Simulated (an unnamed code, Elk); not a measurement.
Files that Elk wrote for Te, in atomic units. Theory: DFT, PBE, all-electron APW+lo, Dirac cores, scalar-relativistic bands in Elk 11.2.3 with local patches.

```xyz
3
Lattice="4.2341 -2.3712 0.0000 4.2341 2.3712 0.0000 -0.1305 0.0000 3.9573" Properties=species:S:1:pos:R:3 pbc="T T T"
Te    5.6364    0.0000    2.6712
Te    2.7013    0.0000    1.2861
Te    0.0000    0.0000    0.0000
```

The geometry is COD entry 1533530, unchecked; take it as a test cell.

The runs use a Γ-centred 7×7×7 k mesh, Fermi–Dirac smearing of 0.0272 eV, R·Kmax = 8 on the mean sphere radius, lmax = 10, no spin polarisation; the unnamed code's LAPW agrees with Elk's plain run of this crystal in finding no gap (where the two part, Elk's levels and gaps are left out).

LINENGY.OUT

```
Species : 1 (Te), atom : 1
 APW functions :
  l = 0, energy derivative = 0 :   0.1500000000    
  l = 1, energy derivative = 0 :   0.1500000000    
  l = 2, energy derivative = 0 :   0.1500000000    
  l = 3, energy derivative = 0 :   0.1500000000    
  l = 4, energy derivative = 0 :   0.1500000000    
  l = 5, energy derivative = 0 :   0.1500000000    
  l = 6, energy derivative = 0 :   0.1500000000    
  l = 7, energy derivative = 0 :   0.1500000000    
  l = 8, energy derivative = 0 :   0.1500000000    
  l = 9, energy derivative = 0 :   0.1500000000    
  l = 10, energy derivative = 0 :   0.1500000000    
 local-orbital functions :
  l.o. = 1, l = 0, energy derivative = 0 :   0.1500000000    
  l.o. = 1, l = 0, energy derivative = 1 :   0.1500000000    
  l.o. = 2, l = 1, energy derivative = 0 :   0.1500000000    
  l.o. = 2, l = 1, energy derivative = 1 :   0.1500000000    
  l.o. = 3, l = 2, energy derivative = 0 :   0.1500000000    
  l.o. = 3, l = 2, energy derivative = 1 :   0.1500000000    
  l.o. = 4, l = 2, energy derivative = 0 :   0.1500000000    
  l.o. = 4, l = 2, energy derivative = 0 :   -1.061577965    
  l.o. = 5, l = 0, energy derivative = 0 :   0.1500000000    
  l.o. = 5, l = 0, energy derivative = 0 :   0.6380456360E-01
Species : 1 (Te), atom : 2
 APW functions :
  l = 0, energy derivative = 0 :   0.1500000000    
  l = 1, energy derivative = 0 :   0.1500000000    
  l = 2, energy derivative = 0 :   0.1500000000    
  l = 3, energy derivative = 0 :   0.1500000000    
  l = 4, energy derivative = 0 :   0.1500000000    
  l = 5, energy derivative = 0 :   0.1500000000    
  l = 6, energy derivative = 0 :   0.1500000000    
  l = 7, energy derivative = 0 :   0.1500000000    
  l = 8, energy derivative = 0 :   0.1500000000    
  l = 9, energy derivative = 0 :   0.1500000000    
  l = 10, energy derivative = 0 :   0.1500000000    
 local-orbital functions :
  l.o. = 1, l = 0, energy derivative = 0 :   0.1500000000    
  l.o. = 1, l = 0, energy derivative = 1 :   0.1500000000    
  l.o. = 2, l = 1, energy derivative = 0 :   0.1500000000    
  l.o. = 2, l = 1, energy derivative = 1 :   0.1500000000    
  l.o. = 3, l = 2, energy derivative = 0 :   0.1500000000    
  l.o. = 3, l = 2, energy derivative = 1 :   0.1500000000    
  l.o. = 4, l = 2, energy derivative = 0 :   0.1500000000    
  l.o. = 4, l = 2, energy derivative = 0 :   -1.061577965    
  l.o. = 5, l = 0, energy derivative = 0 :   0.1500000000    
  l.o. = 5, l = 0, energy derivative = 0 :   0.6380456360E-01
Species : 1 (Te), atom : 3
 APW functions :
  l = 0, energy derivative = 0 :   0.1500000000    
  l = 1, energy derivative = 0 :   0.1500000000    
  l = 2, energy derivative = 0 :   0.1500000000    
  l = 3, energy derivative = 0 :   0.1500000000    
  l = 4, energy derivative = 0 :   0.1500000000    
  l = 5, energy derivative = 0 :   0.1500000000    
  l = 6, energy derivative = 0 :   0.1500000000    
  l = 7, energy derivative = 0 :   0.1500000000    
  l = 8, energy derivative = 0 :   0.1500000000    
  l = 9, energy derivative = 0 :   0.1500000000    
  l = 10, energy derivative = 0 :   0.1500000000    
 local-orbital functions :
  l.o. = 1, l = 0, energy derivative = 0 :   0.1500000000    
  l.o. = 1, l = 0, energy derivative = 1 :   0.1500000000    
  l.o. = 2, l = 1, energy derivative = 0 :   0.1500000000    
  l.o. = 2, l = 1, energy derivative = 1 :   0.1500000000    
  l.o. = 3, l = 2, energy derivative = 0 :   0.1500000000    
  l.o. = 3, l = 2, energy derivative = 1 :   0.1500000000    
  l.o. = 4, l = 2, energy derivative = 0 :   0.1500000000    
  l.o. = 4, l = 2, energy derivative = 0 :   -1.062587708    
  l.o. = 5, l = 0, energy derivative = 0 :   0.1500000000    
  l.o. = 5, l = 0, energy derivative = 0 :   0.6270751077E-01
```

EVALCORE.OUT

```
Species :    1 (Te), atom :    1
 n =  1, l =  0, k =  1 :   -1161.072444    
 n =  2, l =  0, k =  1 :   -177.5984790    
 n =  2, l =  1, k =  1 :   -166.3613363    
 n =  2, l =  1, k =  2 :   -156.2737659    
 n =  3, l =  0, k =  1 :   -34.96944597    
 n =  3, l =  1, k =  1 :   -30.35057689    
 n =  3, l =  1, k =  2 :   -28.47036784    
 n =  3, l =  2, k =  2 :   -20.32637175    
 n =  3, l =  2, k =  3 :   -19.93321428    
 n =  4, l =  0, k =  1 :   -5.567778562    
 n =  4, l =  1, k =  1 :   -3.980851089    
 n =  4, l =  1, k =  2 :   -3.624080755    
Species :    1 (Te), atom :    2
 n =  1, l =  0, k =  1 :   -1161.072444    
 n =  2, l =  0, k =  1 :   -177.5984790    
 n =  2, l =  1, k =  1 :   -166.3613363    
 n =  2, l =  1, k =  2 :   -156.2737659    
 n =  3, l =  0, k =  1 :   -34.96944597    
 n =  3, l =  1, k =  1 :   -30.35057689    
 n =  3, l =  1, k =  2 :   -28.47036784    
 n =  3, l =  2, k =  2 :   -20.32637175    
 n =  3, l =  2, k =  3 :   -19.93321428    
 n =  4, l =  0, k =  1 :   -5.567778562    
 n =  4, l =  1, k =  1 :   -3.980851089    
 n =  4, l =  1, k =  2 :   -3.624080755    
Species :    1 (Te), atom :    3
 n =  1, l =  0, k =  1 :   -1161.073396    
 n =  2, l =  0, k =  1 :   -177.5993917    
 n =  2, l =  1, k =  1 :   -166.3622539    
 n =  2, l =  1, k =  2 :   -156.2746821    
 n =  3, l =  0, k =  1 :   -34.97037364    
 n =  3, l =  1, k =  1 :   -30.35150419    
 n =  3, l =  1, k =  2 :   -28.47129608    
 n =  3, l =  2, k =  2 :   -20.32729478    
 n =  3, l =  2, k =  3 :   -19.93413765    
 n =  4, l =  0, k =  1 :   -5.568757328    
 n =  4, l =  1, k =  1 :   -3.981836201    
 n =  4, l =  1, k =  2 :   -3.625070508
```

(1) The reference level, the Fermi level, lies at 0.31321 Ha. How far below it, in eV, is the 4p1/2 level of the first atom?

## Answers

(1) 116.85 eV.

Wall time of the runs with 3 atoms in the input: unnamed code, 1.9 min on one thread (processor not recorded). Some hosts were shared with other jobs. The unnamed code was a development build.
